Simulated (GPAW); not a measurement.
# PtRh (R-3m) in GPAW: equation of state with PBEsol

Aim: the equation of state of PtRh with PBEsol.

Program: GPAW 26.7.0. These are calculated values, not measurements. Logs are shortened: lines on timing, memory, paths and dates and some standing lists are left out, and cuts for length are marked. The log counts tension as positive stress, the text compression.

### 1 The crystal as given

Symmetry: R-3m, No. 166, trigonal system. The conventional cell has a = 2.741 Å, b = 2.741 Å, c = 13.429 Å, α = 90.00°, β = 90.00°, γ = 120.00°. Pt (site symmetry -3m) is surrounded by 6 Pt at 2.74 Å and 6 Rh at 2.74 Å. Rh (site symmetry -3m) is surrounded by 6 Rh at 2.74 Å and 6 Pt at 2.74 Å.

The cell comes from a database or a generator and needn't be the stable form of this composition.

### 2 Equation of state, PBEsol

run.py reads:

```python
from ase import Atoms
from ase.eos import EquationOfState
from ase.io import Trajectory
from ase.units import GPa
from gpaw import GPAW, PW, setup_paths

setup_paths.insert(0, '.')

atoms = Atoms(['Pt', 'Rh'],
              cell=[[1.370260657, 0.7911203592, 4.4762400203],
                    [-1.370260657, 0.7911203592, 4.4762400203],
                    [0.0, -1.5822407183, 4.4762400203]],
              scaled_positions=[[0.0, 0.0, 0.0],
                                [0.5, 0.5, 0.5]],
              pbc=True)

traj = Trajectory('eos.traj', 'w')
volumes, energies = [], []
for x in [0.94, 0.96, 0.98, 1.0, 1.02, 1.04, 1.06]:
    a = atoms.copy()
    a.set_cell(atoms.cell * x**(1 / 3), scale_atoms=True)
    calc = GPAW(mode=PW(600),
                xc='PBEsol',
                kpts={'size': (7, 7, 7), 'gamma': True},
                occupations={'name': 'fermi-dirac', 'width': 0.05},
                nbands=29,
                convergence={'density': 1e-05, 'energy': 1e-05},
                maxiter=150,
                txt=f'eos-{x:.2f}.txt')
    a.calc = calc
    energies.append(a.get_potential_energy(force_consistent=True))
    volumes.append(a.get_volume())
    p = -a.get_stress()[:3].mean() / GPa
    calc.write(f'eos-{x:.2f}.gpw')
    traj.write(a)
    print(f'{x:.2f} {volumes[-1]:10.4f} A^3 {energies[-1]:14.6f} eV {p:9.3f} GPa', flush=True)

v0, e0, B = EquationOfState(volumes, energies, eos='birchmurnaghan').fit()
print(f'V0 = {v0:.4f} A^3, E0 = {e0:.6f} eV, B0 = {B / GPa:.2f} GPa')
```

Potentials or basis: PAW data sets generated in the run's folder for this functional, pw.

Started as:

```console
$ gpaw-setup -f PBEsol Pt Rh
$ OMP_NUM_THREADS=1 python run.py
```

Standard output:

```text
__  _  _
 | _ |_)|_||  |
 |__||  | ||/\| - 26.7.0

Input parameters:
  mode=PW(ecut=600.0),
  convergence={'density': 1e-05, 'energy': 1e-05},
  kpts=MonkhorstPack(size=(7, 7, 7), gamma=True),
  maxiter=150,
  nbands=29,
  occupations=Occupations(name='fermi-dirac', width=0.05),
  xc=XC(name='PBEsol')

Diagonalizing LCAO Hamiltonian
Converting LCAO to pw mode

       Rh

       Pt

Atoms  # Å, Bohr magnetons
|   | symbol |        x |        y |        z |    initial magnetic moments |
|---|--------|----------|----------|----------|-----------------------------|
| 0 |     Pt | 0.000000 | 0.000000 | 0.000000 | ( 0.0000,  0.0000,  0.0000) |
| 1 |     Rh | 0.000000 | 0.000000 | 6.577294 | ( 0.0000,  0.0000,  0.0000) |

Unit cell  # Å
| periodic |         x |         y |        z |  lengths |    angles |
|----------|-----------|-----------|----------|----------|-----------|
|      yes |  1.342288 |  0.774971 | 4.384863 | 4.650735 | 33.550535 |
|      yes | -1.342288 |  0.774971 | 4.384863 | 4.650735 | 33.550535 |
|      yes |  0.000000 | -1.549941 | 4.384863 | 4.650735 | 33.550535 |

Number of symmetries: 12
Symmetry operations  # r_c * U_cc + t_c -> r_c
|    | kind |            matrix            |
|----|------|------------------------------|
|  0 |  E   |  1, 0, 0,  0, 1, 0,  0, 0, 1 |
|  1 |  σ   |  1, 0, 0,  0, 0, 1,  0, 1, 0 |
|  2 |  σ   |  0, 1, 0,  1, 0, 0,  0, 0, 1 |
|  3 |  C3  |  0, 1, 0,  0, 0, 1,  1, 0, 0 |
|  4 |  C3  |  0, 0, 1,  1, 0, 0,  0, 1, 0 |
|  5 |  σ   |  0, 0, 1,  0, 1, 0,  1, 0, 0 |
|  6 |  C2  |  0, 0,-1,  0,-1, 0, -1, 0, 0 |
|  7 |  S6  |  0, 0,-1, -1, 0, 0,  0,-1, 0 |
|  8 |  S6  |  0,-1, 0,  0, 0,-1, -1, 0, 0 |
|  9 |  C2  |  0,-1, 0, -1, 0, 0,  0, 0,-1 |
| 10 |  C2  | -1, 0, 0,  0, 0,-1,  0,-1, 0 |
| 11 |  i   | -1, 0, 0,  0,-1, 0,  0, 0,-1 |

BZ-sampling:
  Number of BZ points: 343
  Number of IBZ points: 44

  Monkhorst-Pack size: [7, 7, 7]
  Monkhorst-Pack shift: [0, 0, 0]

K-points  # in reciprocal-cell coordinates
|     |                                coordinates |     weight |
|-----|--------------------------------------------|------------|
|   0 | (  0.00000000,   0.00000000,   0.00000000) | 0.00291545 |
|   1 | (  0.14285714,   0.00000000,  -0.14285714) | 0.01749271 |
|   2 | (  0.14285714,   0.00000000,   0.00000000) | 0.01749271 |
|   3 | (  0.14285714,   0.14285714,  -0.14285714) | 0.01749271 |
|   4 | (  0.14285714,   0.14285714,   0.00000000) | 0.01749271 |
|   5 | (  0.14285714,   0.14285714,   0.14285714) | 0.00583090 |
|   6 | (  0.28571429,  -0.14285714,  -0.14285714) | 0.01749271 |
|   7 | (  0.28571429,   0.00000000,  -0.28571429) | 0.01749271 |
|   8 | (  0.28571429,   0.00000000,  -0.14285714) | 0.03498542 |
|   9 | (  0.28571429,   0.00000000,   0.00000000) | 0.01749271 |
| ... |                                            |            |
|  43 | (  0.42857143,   0.42857143,   0.42857143) | 0.00583090 |

Plane wave coefficients: 933
Cutoff: 600.0 eV

Spin-components: 1 (collinear spins)
Bands:           29
Projectors:      12
Spin-degeneracy: 2
Datatype:        complex128

Parallelization:
  kpt:    1
  domain: 1
  band:   1

Density:
  Valence electrons: 31.0
  Components: 1
  Grid points: [27 27 27]
  Charge: 0.0  # |e|

Potential:
  Grid points: [27 27 27]

species:
  Pt:
    name:    Platinum
    Z:       78.0
    valence: 16
    core:    62
    charge:  0.0  # [|e|]
    compensation charges:
      type: gauss
      rc: 0.41  # [Å]
      lmax: 2
    cutoffs:
      filter: 2.26  # [Å]
      core: 2.26  # [Å]
    projectors
    | kind |    occ | energy [eV] | rcut [Å] |
    |------|--------|-------------|----------|
    |   6s |  1.000 |      -5.666 |    1.307 |
    |   5p |  6.000 |     -56.073 |    1.371 |
    |   6p |  0.000 |      -0.783 |    1.371 |
    |   5d |  9.000 |      -6.179 |    1.307 |
    |    s |        |      21.545 |    1.307 |
    |    d |        |      21.032 |    1.307 |

    Using partial waves for Pt as LCAO basis

  Rh:
    name:    Rhodium
    Z:       45.0
    valence: 15
    core:    30
    charge:  0.0  # [|e|]
    compensation charges:
      type: gauss
      rc: 0.38  # [Å]
      lmax: 2
    cutoffs:
      filter: 2.48  # [Å]
      core: 2.35  # [Å]
    projectors
    | kind |    occ | energy [eV] | rcut [Å] |
    |------|--------|-------------|----------|
    |   5s |  1.000 |      -4.322 |    1.270 |
    |   4p |  6.000 |     -50.387 |    1.381 |
    |   5p |  0.000 |      -0.797 |    1.381 |
    |   4d |  8.000 |      -5.955 |    1.244 |
    |    s |        |      22.889 |    1.270 |
    |    d |        |      21.257 |    1.244 |

    Using partial waves for Rh as LCAO basis

Reference energy: -630305.252447  # eV

eigensolver:
  PPCG
  Converge bands: occupied
  niter=2

density mixing:
  MSR1-Mixer
  Pratt-step length: 0.05
  Maximum mixing coefficient: 0.75
  Old densities: 10
  SVD Regularization: 0.005
  Good broyden scale: 1.0
  Trust region scale: 1.0
  Backstep threshold: 4.0
  History deletion threshold: 6.0
  Fourier metric: weight=20.0, sigma=0.015

occupation numbers:
  Fermi-Dirac:
    width: 0.0500  # eV

poisson solver:
  ecut: 4800.0  # eV

xc functional:
  name: PBEsol with 2 nearest neighbor stencil

convergence criteria:
- Maximum integral of absolute [dens]ity change: 1e-05 electrons / valence electron
- Maximum [total energy] change in last 3 cyles: 1e-05 eV / valence electron
- Maximum integral of absolute [eigenst]ate change: 4e-08 eV^2 / valence electron
maximum number of iterations: 150

SCF iterations
|iter     | |      energy | eigst |  dens |
|---------|-|-------------|-------|-------|
|iter:   1| |  -16.737921 | +0.16 |       |
|iter:   2| |  -16.363735 | -2.64 | -1.12 |
|iter:   3| |  -15.938880 | -2.25 | -1.18 |
|iter:   4| |  -15.429328 | -2.56 | -1.30 |
|iter:   5| |  -15.419232 | -3.77 | -2.24 |
|iter:   6| |  -15.414713 | -3.43 | -2.50 |
|iter:   7| |  -15.414929 | -4.57 | -3.18 |
|iter:   8| |  -15.414944c| -5.90 | -3.67 |
|iter:   9| |  -15.414942c| -6.86 | -4.09 |
|iter:  10| |  -15.414939c| -7.63c| -4.52 |
|iter:  11| |  -15.414939c| -8.47c| -5.23c|

Converged in 11 steps
Energy contributions relative to reference atoms: (reference = -630305.252447)

Energy contributions:
  Kinetic:          -1.312817
  Coulomb:          -1.339090
  Zero:             -0.680477
  External:          0.000000
  Xc:              -12.068910
  Entropy:          -0.027291
  Spinorbit:         0.000000
  ----------------------------
  Free energy:     -15.428585
  Extrapolated:    -15.414939

dipole moment: (-0.000000, -0.000000, -45.340291)  # |e|*Ang

Fermi level: 12.942
Eigenvalues  # (at kpt = [0.000, 0.000, 0.000])
| band index |      eig [eV] | occ [0-2] |
|------------|---------------|-----------|
|          0 |       -40.425 |     2.000 |
|        ... |               |           |
|          8 |         8.627 |     2.000 |
|          9 |         8.627 |     2.000 |
|         10 |         9.243 |     2.000 |
|         11 |         9.453 |     2.000 |
|         12 |         9.453 |     2.000 |
|         13 |        11.507 |     2.000 |
|         14 |        11.507 |     2.000 |
|         15 |        12.783 |     1.920 |
|         16 |        13.267 |     0.003 |
|         17 |        13.267 |     0.003 |
|         18 |        20.660 |     0.000 |
|         19 |        27.759 |     0.000 |
|         20 |        28.564 |     0.000 |
|         21 |        33.982 |     0.000 |
|         22 |        33.982 |     0.000 |
|         23 |        34.148 |     0.000 |
|        ... |               |           |
|         28 |        42.017 |     0.000 |

No gap
No difference between direct/indirect transitions

Stress tensor  # eV/Ang^3
|         x |         y |         z |
|-----------|-----------|-----------|
| -0.096396 |  0.000000 | -0.000000 |
|  0.000000 | -0.096396 |  0.000000 |
| -0.000000 |  0.000000 | -0.084218 |

# Writing to eos-0.94.gpw (mode='')
```

Run time: 18 min. Hardware: 1 thread of Intel Xeon at 2.50GHz (Skylake/Cascade Lake), shared host; peak memory 0.33 GiB.

Results:

| Item | Value |
| --- | --- |
| Equilibrium volume | 14.33 Å³/atom |
| Bulk modulus at fixed shape and positions | 285 GPa |
| Pressure derivative of the bulk modulus | 5.3 |

Energy against volume, from the lowest point:
```csv
volume (Å³/atom),energy (meV/atom)
13.684,28.19
13.975,7.93
14.266,0.00
14.557,2.90
14.848,15.33
15.140,36.17
15.431,64.36
```

Caveat: the k mesh is coarse (spacing up to 0.38 Å⁻¹), so the values aren't converged; the cell was scaled at fixed shape and fractional positions, which overstates the stiffness of a crystal with free parameters, most of all of layers and chains; the program warned that so skewed a cell can give wrong results. The run has no spin-orbit coupling, so splittings on Pt are missing.
